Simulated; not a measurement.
Computed with an electronic-structure code (plane waves, PAW, 500 eV cutoff): r²SCAN, scalar-relativistic, collinear spin, 8×8×4 k-mesh, Gaussian smearing of 0.05 eV; PAW files: the program's generated set soft_2.

The calculation on XAl2Si2, where X is one element, gave:

| Quantity | Value |
| --- | --- |
| Space group | P-3m1 (No. 164) |
| Conventional cell | a = 4.178 Å, b = 4.178 Å, c = 7.090 Å, α = 90.00°, β = 90.00°, γ = 120.00° |
| Volume | 21.44 Å³/atom |
| Band gap | zero (metallic) |
| Density of states at the Fermi level | about 0.2 states/(eV·atom) |
| Magnetic state | ferromagnetic (the only order tried) |
| Site spin moments | X 6.75 μB |
| Spin moment of the cell | 6.89 μB |
| Bader charges | X 1.32; Al 1.81; Si -2.47 e |
| f electrons (orthogonalised atomic orbitals) | X 6.82 |
| Formation energy from the elements (0 K, uncorrected) | -0.42 eV/atom |
| Bulk modulus (Birch–Murnaghan) | 65 GPa |

Sites: X on 1a, Al on 2d, Si on 2d.

Task: Which element is X?
A. Pm
B. Eu
C. Tb
D. Sm

Result: B. X is Eu, so the compound is EuAl2Si2.

The chain of runs began from a measured cell (COD), expanded in volume.

Without a U the 4f levels of Eu lie too near the Fermi level, so their share of the states there, and what hangs on it, is overstated. For elements this heavy, spin–orbit coupling would shift levels and gaps; it isn't included here. The run wasn't fully tested for a lower electronic state. Site moments are of spin, integrated over atomic spheres. Only parallel moments were tried, so the real magnetic order may be another.

Cost: 6 of the runs behind this (inputs of 5 atoms) needed 49 to 56 s of wall time each (median 52 s), on 4 threads of Arm Neoverse V1. Launch command: `dft run input.yaml --threads 4 --pin off --max-ram 7168MiB --backend cpu --events-out ev --progress --plain --runs-dir out`. The hosts were shared with other jobs. The program was a development build.
